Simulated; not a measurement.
**CrAgSe2 (R3m): a single-point run**

Aim: a sound single-point run of CrAgSe2 (R3m). The structure is shown as the input types it.

Program: an electronic-structure code. Level of theory: DFT PBE, scalar-relativistic, plane waves, PAW. These are calculated values, not measurements.

3 further runs of the same task are left out: 3 that didn't finish.

## 1. The structure to begin with

Symmetry: R3m, No. 160, trigonal system. Conventional cell: a = 3.754 Å, b = 3.754 Å, c = 21.083 Å, α = 90.00°, β = 90.00°, γ = 120.00°. Cr (site symmetry 3m) has 6 Se at 2.53 to 2.58 Å as nearest neighbours. Ag (site symmetry 3m) has 4 Se at 2.55 to 2.80 Å as nearest neighbours. Se (site symmetry 3m) is surrounded by 3 Cr at 2.53 Å and 1 Ag at 2.55 Å. Around Se (site symmetry 3m) lie 3 Cr at 2.58 Å and 3 Ag at 2.80 Å.

As a file:

```cif
data_structure
_symmetry_space_group_name_H-M 'P 1'
_symmetry_Int_Tables_number 1
_cell_length_a 7.3543
_cell_length_b 7.3543
_cell_length_c 7.3543
_cell_angle_alpha 29.575
_cell_angle_beta 29.575
_cell_angle_gamma 29.575
_cell_volume 85.77
loop_
_atom_site_label
_atom_site_type_symbol
_atom_site_fract_x
_atom_site_fract_y
_atom_site_fract_z
_atom_site_occupancy
Cr1 Cr 0.99543 0.99543 0.99543 1
Ag1 Ag 0.14593 0.14593 0.14593 1
Se1 Se 0.26693 0.26693 0.26693 1
Se2 Se 0.72871 0.72871 0.72871 1
```

## 2. Running it

Contents of input.yaml:

```yaml
crystal:
  lattice:
    - [1.877044201299, 1.083711974901, 7.0276515963]
    - [-1.877044201299, 1.083711974901, 7.0276515963]
    - [0.0, -2.167423949801, 7.0276515963]
  atoms:
    - { symbol: Cr, position: [-0.0045684627, -0.0045684627, -0.0045684627], spin: 3.0 }
    - { symbol: Ag, position: [0.1459300854, 0.1459300854, 0.1459300854] }
    - { symbol: Se, position: [0.2669263424, 0.2669263424, 0.2669263424] }
    - { symbol: Se, position: [0.728712035, 0.728712035, 0.728712035] }
basis:
  ecutwfc: 420
  ecutrho_ratio: 4
kpoints:
  mp_grid: { grid: [1, 1, 1] }
hamiltonian:
  xc: pbe
scf:
  occupations: { method: gaussian, width: 0.05 }
  max_iter: 100
output:
  forces: true
  stress: true
magnetization:
  spin_polarized: true
```

On the command line:

```sh
> dft run input.yaml --threads 4 --pin off --max-ram 7168MiB --backend cpu --events-out ev --progress --plain --runs-dir out
```

**Question.** How will this run end, and is anything wrong with its input?

The program finished normally, with warnings (stability check not made). It gives a largest force of 3.0 eV/Å, which is large; a structure far from rest gives such values too, whatever the setting.

In the input, kpoints.mp_grid.grid is [1, 1, 1]. The zone is sampled at a single point, which suits only large cells or molecules.

The test: set kpoints.mp_grid.grid to [10, 10, 10].

Run times: of two timed runs behind this (inputs of 4 atoms), the shorter needed 0.69 s of wall time and the longer 88 s, on 4 threads of Arm Neoverse V2. The hosts were shared with other jobs. The program was a development build.
